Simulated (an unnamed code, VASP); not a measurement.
Given: the input of a run of VASP 6.6.1 on ZrS.

The input INCAR:

```
PREC = Accurate
ENCUT = 520
EDIFF = 1E-7
ISMEAR = -1
SIGMA = 0.05
LREAL = F
LASPH = T
NELM = 80
ALGO = Normal
ISIF = 2
LWAVE = F
LCHARG = F
GGA = PE
NBANDS = 16
```

KPOINTS

```
regular mesh
0
Gamma
  9 9 9
```

Contents of POSCAR:

```
ZrS
1.0
    0.0000000000      2.6595434350      2.6595434350
    2.6595434350      0.0000000000      2.6595434350
    2.6595434350      2.6595434350      0.0000000000
Zr S
1 1
Direct
    0.0000000000      0.0000000000      0.0000000000
    0.5000000000      0.5000000000      0.5000000000
```

Potentials or basis: VASP PAW PBE potentials, release 64 (Zr_sv, S).

The run is started by

```bash
$ cat potpaw_PBE.64/Zr_sv/POTCAR potpaw_PBE.64/S/POTCAR > POTCAR
$ mpirun -np 1 vasp_std > vasp.out
```

Problem. Translate it to the unnamed code. Potentials there: unnamed-code PAW.

Solution. As run (the cutoff follows the program's own potentials):

The input input.yaml:

```yaml
crystal:
  lattice:
    - [0.0, 2.659543435, 2.659543435]
    - [2.659543435, 0.0, 2.659543435]
    - [2.659543435, 2.659543435, 0.0]
  atoms:
    - { symbol: Zr, position: [0.0, 0.0, 0.0] }
    - { symbol: S, position: [0.5, 0.5, 0.5] }
hamiltonian:
  xc: pbe
  pseudopotentials: { kind: paw }
kpoints:
  mp_grid: { grid: [9, 9, 9] }
scf:
  occupations: { method: fermi_dirac, width: 0.05 }
output:
  forces: true
  stress: true
  eigenvalues: true
```

Potentials or basis: unnamed-code PAW.

Command:

```sh
$ dft run input.yaml --threads 1 --pin off --max-ram 3584MiB --backend cpu --events-out ev --progress --plain --runs-dir out
```

Both were run:

|  | VASP | unnamed code | unnamed code less VASP |
| --- | --- | --- | --- |
| gap on the k mesh at the Fermi level (eV) | none | none | - |
| pressure (GPa) | -6.2 | -6.2 | -0.03 |

A gap of «none» marks a metal or a gap that the smearing closes. The functional is the same, so the differences come from potentials, cutoffs and numerics.

Cost of the runs:

|  | VASP | unnamed code |
| --- | --- | --- |
| wall time | not given | 1.5 s |
| run on | 1 core | 1 thread |
| processor | Intel Xeon Platinum 8488C (Sapphire Rapids) | Intel Xeon at 2.3 GHz |
| launch command | `mpirun -np 1 vasp_std > vasp.out` | `dft run input.yaml --threads 1 --pin off --max-ram 3584MiB --backend cpu --events-out ev --progress --plain --runs-dir out` |

Each run was timed once on a shared host, so it is rough. A time includes anything else that the run computed. The unnamed code was a development build. These times show the scale of the cost.
